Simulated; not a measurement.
**YCu: the effect of target pressure**

YCu:

```
Y Cu
1.0
     3.45812    0.00000    0.00000
     0.00000    3.45812    0.00000
     0.00000    0.00000    3.45812
Y Cu
1 1
Direct
  0.00000 0.00000 0.00000
  0.50000 0.50000 0.50000
```

The cell comes from a database or a generator and needn't be the stable form of this composition.

Alike in all runs:

| Quantity | Value |
| --- | --- |
| Program | unnamed code |
| Task | relaxation of cell and atoms |
| Functional | PBE |
| Potentials or basis | all-electron LAPW, scalar-relativistic |
| Basis error allowed | 0.001 eV/atom |
| k mesh | 8 × 8 × 8 |
| Occupations | fermi-dirac, width 0.05 eV |
| Spin | no spin polarisation |

Each run relaxes the cell or the atoms first.

Task: One run gave: relaxed volume 21.08 Å³/atom. Which target pressure did it use?
A. 0 GPa
B. 30 GPa
C. 5 GPa
D. 20 GPa
E. 10 GPa

Result: A.

```csv
target pressure,target pressure,relaxed volume (Å³/atom)
0 GPa,-,21.08
2 GPa,2 GPa,20.51
5 GPa,5 GPa,19.79
10 GPa,10 GPa,18.81
20 GPa,20 GPa,17.37
30 GPa,30 GPa,16.32
```

Caveats: the volume moved by over 15 % (some runs).

Cost: 6 timed runs behind this (PBE cell relaxation; inputs of 2 atoms) took 55 to 80 s of wall time each (median 66 s), on one thread of AMD EPYC (Zen 3). Launch command: `dft run input.yaml --threads 1 --pin off --max-ram 3072MiB --backend cpu --events-out ev --progress --plain --runs-dir out`. The hosts were shared with other jobs. The program was a development build.
